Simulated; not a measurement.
# ZnSiP2 (I-42d): a series of runs

Runs on ZnSiP2. Level: PBE. Tasks: relaxation of cell and atoms.

Program: an electronic-structure code. These are calculated values, not measurements. Logs are shortened: lines on timing, memory, paths and dates and some standing lists are left out, and cuts for length are marked.

## (1) Starting point

The structure is tetragonal, space group I-42d (No. 122). The conventional cell has a = 5.373 Å, b = 5.373 Å, c = 10.460 Å, α = 90.00°, β = 90.00°, γ = 90.00°. Zn (site symmetry -4) has 4 P at 2.36 Å as nearest neighbours. P (site symmetry 2) has 2 Si at 2.25 Å and 2 Zn at 2.36 Å as nearest neighbours. Si (site symmetry -4) is surrounded by 4 P at 2.25 Å.

The cell is a database's computed one.

## (2) Relaxation of cell and atoms, PBE

input.yaml reads:

```yaml
crystal:
  lattice:
    - [-2.6867032364, 2.6867032364, 5.2300306318]
    - [2.6867032364, -2.6867032364, 5.2300306318]
    - [2.6867032364, 2.6867032364, -5.2300306318]
  atoms:
    - { symbol: Zn, position: [0.75, 0.25, 0.5] }
    - { symbol: Zn, position: [0.0, 0.0, 0.0] }
    - { symbol: P, position: [0.1423012, 0.625, 0.0173012] }
    - { symbol: P, position: [0.6076988, 0.125, 0.9826988] }
    - { symbol: P, position: [0.875, 0.8576988, 0.4826988] }
    - { symbol: P, position: [0.375, 0.3923012, 0.5173012] }
    - { symbol: Si, position: [0.25, 0.75, 0.5] }
    - { symbol: Si, position: [0.5, 0.5, 0.0] }
hamiltonian:
  xc: pbe
  pseudopotentials: { kind: paw }
kpoints:
  mp_grid: { grid: [7, 7, 7] }
scf:
  occupations: { method: fermi_dirac, width: 0.05 }
output:
  forces: true
  stress: true
  eigenvalues: true
  write_density: true
  write_potential: true
  elf: true
  volumetric_format: npy
relax:
  f_tol: 0.01
  max_steps: 40
  cell: { stress_tol: 0.05 }
```

Potentials or basis: built-in PAW.

The run is started by

```
> dft run input.yaml --threads 4 --pin off --max-ram 11264MiB --backend cpu --events-out ev --progress --plain --runs-dir out
```

Standard output:

```text
Warning: RAYON_NUM_THREADS=4 ignored (pool sized by the plan → 4); use --threads N
Engine: dft, aarch64-unknown-linux-gnu
Pseudopotentials: kind: paw
Pseudopotential: Zn, paw, valence charge 12, recommended cutoff 420 eV (normal), Zn.paw
Pseudopotential: P, paw, valence charge 5, recommended cutoff 420 eV (normal), P.paw
Pseudopotential: Si, paw, valence charge 4, recommended cutoff 420 eV (normal), Si.paw
Functional definition: PBE
  parameter kappa = 0.804
  parameter beta = 0.06672455060314922
  exchange = pbe_x(kappa = kappa, mu = beta*pi^2/3)
  correlation = pbe_c(beta = beta)
Crystal: 8 atoms, lattice volume = 151.009 Å³
Basis set: ecut = 420 eV, 2921 PW (Γ), exchange–correlation on 90×90×90 points (8 copies of the dense FFT grid, shifted against one another)
Bands: 34, of which v1, the nominal top of the filled ones, is band 26 counted from 1 (25 counted from 0)
Symmetry: 8 space group operations
Space group: I-42d (ITA 122), of the structure as read, at distance tolerance 5.3e-5 Å
k-points: 40 of 343 (time reversal used)
Non-local potential: Zn, projectors of the file, l = 0: 2, l = 1: 2, l = 2: 3, l = 3: 1
Non-local potential: P, projectors of the file, l = 0: 2, l = 1: 2, l = 2: 2
Non-local potential: Si, projectors of the file, l = 0: 2, l = 1: 2, l = 2: 2
PAW form: soft (Blöchl's): semilocal exchange-correlation on the pseudo side does not see the compensation charge
PAW one-centre angular grid: Zn, 590 points (default); XC on 64 Gauss nodes
PAW one-centre angular grid: P, 110 points (default); XC on 64 Gauss nodes
PAW one-centre angular grid: Si, 110 points (default); XC on 64 Gauss nodes
Initial density: superposition of atomic densities (neutral atoms: chi_scale 0, normalization atom), corrected by the library's trained network
Initial wavefunctions: pseudopotential atomic-orbital guess
Functional: x = pbe(κ = 0.804, μ = 0.2195149727645171), c = pbe(β = 0.06672455060314922)
SCF iter   1: F=—  HF=-10935.048199 eV  |F-HF|=—  |Δ(HF+E_count)|=         —  Δρ=1.01e-3  dr2=1.00e-3  ethr=1.77e-3  ⟨swp⟩=9.6  Hψ=7970  notcnv=0
preconditioner: auto → Resta (q_TF=auto, 2.284 Å⁻¹)  ε∞=6.4  [insulator: Δε(μ)=1.313 eV  Ē_g=9.344 eV  σ=0.050 eV  W_gap=1.00  n_scr=30 (ndim 8)  ℏωp=21.8 eV  f_vac=0.000  D(μ)=0.00/eV (n_scr^D=0)  ε∞_Penn≈6.4]
SCF iter   2: F=—  HF=-10935.046185 eV  |F-HF|=—  |Δ(HF+E_count)|=   2.01e-3  Δρ=5.96e-4  dr2=3.30e-4  ethr=1.93e-6  ⟨swp⟩=3.0  Hψ=3143  notcnv=0  defer=57
SCF iter   3: F=—  HF=-10935.046294 eV  |F-HF|=—  |Δ(HF+E_count)|=   1.09e-4  Δρ=1.37e-4  dr2=3.48e-5  ethr=6.34e-7  ⟨swp⟩=2.0  Hψ=2300  notcnv=0  defer=57
SCF iter   4: F=—  HF=-10935.046322 eV  |F-HF|=—  |Δ(HF+E_count)|=   2.73e-5  Δρ=6.29e-5  dr2=7.58e-6  ethr=6.70e-8  ⟨swp⟩=2.8  Hψ=2309  notcnv=0  defer=57
SCF iter   5: F=—  HF=-10935.046322 eV  |F-HF|=—  |Δ(HF+E_count)|=   7.67e-7  Δρ=5.93e-5  dr2=4.23e-6  ethr=1.46e-8  ⟨swp⟩=2.0  Hψ=2189  notcnv=0  defer=57
SCF iter   6: F=—  HF=-10935.046322 eV  |F-HF|=—  |Δ(HF+E_count)|=   7.03e-7  Δρ=9.13e-6  dr2=1.42e-7  ethr=8.14e-9  ⟨swp⟩=2.0  Hψ=2151  notcnv=0  defer=57
SCF iter   7: F=-10935.046322 eV  HF=-10935.046322 eV  |F-HF|=9.06e-9  |Δ(HF+E_count)|=   1.30e-7  Δρ=2.22e-6  dr2=8.00e-9  ethr=1.92e-10  ⟨swp⟩=15.8  Hψ=11084  notcnv=0
SCF 1 converged in 7 iterations: F = -10935.046322 eV  dr2 = 8.00e-9
relax step   1: F+E_penalty+E_count = -10935.04632174 eV  Δ(F+E_penalty+E_count) = +0.000e0 eV  max|allowed force component| = 5.415e-2 eV/Å  Δτ_max = 0.0000 Å  P = +2.204 GPa  Ω = 151.009 Å³  (7 SCF iters, dr2 threshold 1.00e-7 eV, accepted)
Crystal: 8 atoms, lattice volume = 153.409 Å³
Basis set: ecut = 420 eV, 2977 PW (Γ), exchange–correlation on 90×90×90 points (8 copies of the dense FFT grid, shifted against one another)
Initial density: handed on by an earlier stage of this run
Initial wavefunctions: those handed on with the density
iter 1 solved again at ethr=5.09e-6 eV; its pass at ethr=3.10e-3 eV (dr2=2.65e-3 eV) is discarded
[... 17 lines left out ...]
SCF iter   5: F=-10935.070219 eV  HF=-10935.070218 eV  |F-HF|=2.65e-7  |Δ(HF+E_count)|=   3.51e-6  Δρ=1.01e-5  dr2=1.70e-7  ethr=1.54e-9  ⟨swp⟩=11.9  Hψ=12003  notcnv=0
SCF 3 converged in 5 iterations: F = -10935.070219 eV  dr2 = 1.70e-7
relax step   3: F+E_penalty+E_count = -10935.07021852 eV  Δ(F+E_penalty+E_count) = -2.635e-3 eV  max|allowed force component| = 2.758e-3 eV/Å  Δτ_max = 0.0003 Å  P = +0.031 GPa  Ω = 154.655 Å³  energy of the carried Pulay correction = -1.047e-3 eV  (5 SCF iters, dr2 threshold 8.00e-7 eV, accepted)
Initial wavefunctions: pseudopotential atomic-orbital guess (no wavefunctions were taken with the density)
iter 1 solved again at ethr=1.09e-7 eV; its pass at ethr=3.10e-3 eV (dr2=5.68e-5 eV) is discarded
SCF iter   1: F=—  HF=-10935.069906 eV  |F-HF|=—  |Δ(HF+E_count)|=         —  Δρ=2.30e-4  dr2=2.06e-6  ethr=1.09e-7  ⟨swp⟩=4.0  Hψ=12281  notcnv=0
preconditioner: auto → Resta (q_TF=auto, 2.275 Å⁻¹)  ε∞=6.4  [insulator: Δε(μ)=1.355 eV  Ē_g=9.242 eV  σ=0.050 eV  W_gap=1.00  n_scr=30 (ndim 8)  ℏωp=21.5 eV  f_vac=0.000  D(μ)=0.00/eV (n_scr^D=0)  ε∞_Penn≈6.4]
SCF iter   2: F=—  HF=-10935.070957 eV  |F-HF|=—  |Δ(HF+E_count)|=   1.05e-3  Δρ=1.21e-4  dr2=1.39e-6  ethr=3.96e-9  ⟨swp⟩=2.0  Hψ=2275  notcnv=0
SCF iter   3: F=—  HF=-10935.071272 eV  |F-HF|=—  |Δ(HF+E_count)|=   3.15e-4  Δρ=3.53e-5  dr2=1.33e-7  ethr=2.67e-9  ⟨swp⟩=2.1  Hψ=2251  notcnv=0
SCF iter   4: F=—  HF=-10935.071302 eV  |F-HF|=—  |Δ(HF+E_count)|=   2.96e-5  Δρ=3.14e-6  dr2=8.42e-9  ethr=2.55e-10  ⟨swp⟩=2.0  Hψ=2263  notcnv=0
SCF iter   5: F=—  HF=-10935.071302 eV  |F-HF|=—  |Δ(HF+E_count)|=   1.42e-7  Δρ=1.29e-6  dr2=3.04e-9  ethr=1.62e-11  ⟨swp⟩=2.0  Hψ=2388  notcnv=0
SCF iter   6: F=—  HF=-10935.071302 eV  |F-HF|=—  |Δ(HF+E_count)|=   8.63e-9  Δρ=4.01e-7  dr2=2.48e-10  ethr=5.85e-12  ⟨swp⟩=2.0  Hψ=2396  notcnv=0
SCF iter   7: F=-10935.071302 eV  HF=-10935.071302 eV  |F-HF|=5.46e-11  |Δ(HF+E_count)|=   1.97e-9  Δρ=1.15e-7  dr2=1.71e-11  ethr=1.00e-12  ⟨swp⟩=8.3  Hψ=7844  notcnv=0
SCF 4 converged in 7 iterations: F = -10935.071302 eV  dr2 = 1.71e-11
relax step   4: F+E_penalty+E_count = -10935.07130202 eV  Δ(F+E_penalty+E_count) = -1.083e-3 eV  max|allowed force component| = 2.683e-3 eV/Å  Δτ_max = 0.0000 Å  P = +0.037 GPa  Ω = 154.655 Å³  stress off target by 4.00e-2 GPa  SCF on the basis re-selected at this cell (its energy is not comparable with the rows above)  (7 SCF iters)
basis re-selected at this cell: Δ(F+E_penalty+E_count) = -1.083e-3 eV, ΔP = +0.006 GPa vs the last step (what re-selecting the basis moved, of the pressure what is left beyond the Pulay correction that the steps carried, after the strain that the cell walked since its last selection, with what the two solves' SCF thresholds leave and, on support functions, any second-order correction that the steps lacked; it is no measure of the basis error at this ecutwfc). This SCF's stress stands 4.00e-2 GPa from its target on what of the cell is left free (relax.cell.stress_tol is 5.00e-2 GPa) and its largest allowed force component is 2.68e-3 eV/Å (relax.f_tol is 1.00e-2 eV/Å): within both
SCF converged after 7 iterations
Free energy (F): -10935.071302 eV
Harris-Foulkes:  -10935.071302 eV  (|F-HF|=5.46e-11)
Internal energy: -10935.071302 eV  (E = F + TS)
E sigma→0 (E₀):  -10935.071302 eV
Entropy (-TS):   -0.000000 eV (-0.000 meV/atom)
Fermi energy:    7.267699 eV
--- Per-component energies (eV) ---
  E_band       = 44.205703
  E_kinetic    = 625.469653
  E_local      = -4516.220256  (includes V_loc(G=0)·N_el)
  E_nonlocal   = 1407.942537
  E_hartree    = 1894.416103
  E_xc         = -632.751928
  E_vxc        = -443.043470  (∫ρ·V_xc dr)
  E_paw        = -6952.701155  (= ΣΔE_a)
  E_vpaw       = -818.774210  (= ΣTr[D̂ρ^β])
  E_aug_tail   = -0.000703  (compensation charges beyond the density's cutoff)
  E_ewald      = -2761.225552
  E_smearing   = -0.000000  (= −TS)
  E_closure    = -0.000000  (closes the sum)
  Σ components = -10935.071302   (vs F -10935.071302, Δ=0.00e0)
--- Forces (eV/Å), atoms counted from 1 ---
  atom   1  Zn    -0.00000000    -0.00000000     0.00000000
  atom   2  Zn    -0.00000000     0.00000000     0.00000000
  atom   3  P     -0.00000000     0.00268252     0.00000000
  atom   4  P      0.00000000    -0.00268252     0.00000000
  atom   5  P     -0.00268252     0.00000000     0.00000000
  atom   6  P      0.00268252     0.00000000     0.00000000
  atom   7  Si     0.00000000     0.00000000     0.00000000
  atom   8  Si     0.00000000    -0.00000000     0.00000000
  max |Σ_I F_I| component: 6.25e-17 eV/Å
--- Stress (GPa, compression-positive) ---
        0.035710       0.000000       0.000000
        0.000000       0.035710      -0.000000
        0.000000      -0.000000       0.039997
  P = ⅓ Tr σ = 0.0371 GPa (0.371 kbar)
--- Band table (eV; the first three rows and the last of 40) ---
  k-point 0: bands = ["-6.2984", "-3.4364", "-3.4311", "-3.4311", "-1.9106", "-0.1003", "-0.0468", "-0.0468", "-0.0311", "0.0852", "0.1070", "0.1090", "0.2189", "0.2270", "0.2270", "0.4173", "1.9394", "2.3409", "2.3409", "2.6510", "3.1663", "4.3217", "4.3217", "6.4709", "6.4709", "6.6008", "7.9559", "8.5109", "9.0208", "9.8831", "9.8831", "10.0699", "11.3946", "11.3946"]
  k-point 1: bands = ["-6.1591", "-3.7144", "-3.5785", "-3.4460", "-1.6621", "-0.1934", "-0.0890", "-0.0495", "-0.0081", "0.0420", "0.0635", "0.1390", "0.1609", "0.2421", "0.2654", "0.5232", "1.8253", "2.4263", "2.4749", "3.0427", "3.1818", "4.2448", "4.5553", "5.4015", "6.1188", "6.4142", "8.3091", "9.4056", "9.5050", "9.8896", "10.2061", "10.6262", "10.9104", "10.9755"]
  k-point 2: bands = ["-5.7695", "-4.2134", "-3.8413", "-3.5531", "-1.1938", "-0.3526", "-0.0803", "-0.0536", "0.0097", "0.0173", "0.0368", "0.1082", "0.1566", "0.1992", "0.2917", "0.3777", "1.4876", "2.2040", "3.2498", "3.4011", "3.9640", "3.9858", "4.8064", "5.0139", "5.4923", "6.2518", "8.7814", "9.3877", "9.5982", "10.3631", "10.5569", "10.7202", "11.2307", "11.2656"]
  k-point 39: bands = ["-5.3090", "-5.2679", "-3.6594", "-3.4668", "-0.6634", "-0.6105", "-0.0708", "-0.0468", "-0.0064", "0.0151", "0.0706", "0.1016", "0.1375", "0.1712", "0.3714", "0.6679", "2.5993", "2.6067", "2.9903", "3.1733", "4.0846", "4.4154", "4.5887", "5.0597", "5.2448", "5.6398", "8.0081", "8.4299", "8.6806", "8.7397", "9.5502", "9.6154", "10.6097", "10.6594"]
--- Relaxed structure (3 steps of the walk, 3 accepted, 1 SCFs on fresh bases) ---
  F+E_penalty+E_count = -10935.07130202 eV   max|allowed force component| = 2.683e-3 eV/Å   (the final SCF, on the basis selected at the relaxed cell)
  cell:  # Å, volume = 154.6549 Å³
    - [-2.7089155528613054, 2.7089155528613054, 5.268811337101149]
    - [2.7089155528613054, -2.7089155528613054, 5.268811337101149]
    - [2.7089155528613054, 2.7089155528613054, -5.268811337101149]
  atoms:
    - { symbol: Zn, position: [0.7500000000000001, 0.24999999999999994, 0.5000000000000001] }
    - { symbol: Zn, position: [2.5221481428351183e-21, -1.2610740714174645e-21, 1.2610740714176861e-21] }
    - { symbol: P, position: [0.14224890258202813, 0.625, 0.017248902582028186] }
    - { symbol: P, position: [0.6077510974179717, 0.12499999999999992, 0.9827510974179716] }
    - { symbol: P, position: [0.8750000000000001, 0.8577510974179718, 0.48275109741797173] }
    - { symbol: P, position: [0.37500000000000006, 0.3922489025820282, 0.5172489025820283] }
    - { symbol: Si, position: [0.24999999999999994, 0.7500000000000001, 0.5000000000000001] }
    - { symbol: Si, position: [0.49999999999999994, 0.49999999999999994, 1.2610740714164666e-21] }
```

Run time: 30 s. Hardware: 4 threads of Arm Neoverse V1, shared host; peak memory 0.58 GiB.

What came out:

| Property | Result |
| --- | --- |
| Free energy | -10935.0713 eV |
| Relaxed volume | 19.33 Å³/atom |
| Relaxed cell | a = 6.514 Å, b = 6.514 Å, c = 6.514 Å, α = 130.86°, β = 130.86°, γ = 72.04° |
| Space group after relaxing (to 0.05 Å) | I-42d (No. 122) |
| Energy gained by relaxing | 3.1 meV/atom |
| Ionic steps | 4 |
| Pressure after relaxing | 0.0 GPa |
| Band gap on the k mesh | 1.36 eV, direct |

Forces on the atoms (eV/Å):
```
Zn   0.000  0.000  0.000
Zn   0.000  0.000  0.000
P    0.000  0.003  0.000
P    0.000 -0.003  0.000
P   -0.003  0.000  0.000
P    0.003  0.000  0.000
Si   0.000  0.000  0.000
Si   0.000  0.000  0.000
```

The path:
| step | energy change (eV) | largest force (eV/Å) | volume (Å³) |
| --- | --- | --- | --- |
| 1 | 0.0000 | 0.0541 | 151.01 |
| 2 | -0.0213 | 0.0119 | 153.41 |
| 3 | -0.0239 | 0.0028 | 154.65 |
| 4 | -0.0250 | 0.0027 | 154.65 |

Final structure:
```
Zn P Si
1.0
    -2.70892    2.70892    5.26881
     2.70892   -2.70892    5.26881
     2.70892    2.70892   -5.26881
Zn P Si
2 4 2
Direct
  0.75000 0.25000 0.50000
  0.00000 0.00000 0.00000
  0.14225 0.62500 0.01725
  0.60775 0.12500 0.98275
  0.87500 0.85775 0.48275
  0.37500 0.39225 0.51725
  0.25000 0.75000 0.50000
  0.50000 0.50000 0.00000
```

Levels at points of the mesh, in eV from the valence-band top:
| k point | band 24 | band 25 | band 26 | band 27 | band 28 | band 29 |
| --- | --- | --- | --- | --- | --- | --- |
| (0.00, 0.00, 0.00) | -0.13 | -0.13 | 0.00 | 1.36 | 1.91 | 2.42 |

Caveat: odd divisions of the mesh miss points on the zone boundary, where band edges often lie, so the gap on the mesh can be too wide; the plane-wave basis is chosen anew once the cell has moved, so the energies of steps on either side of that aren't comparable.

(Part 1 of 2 ends here.)
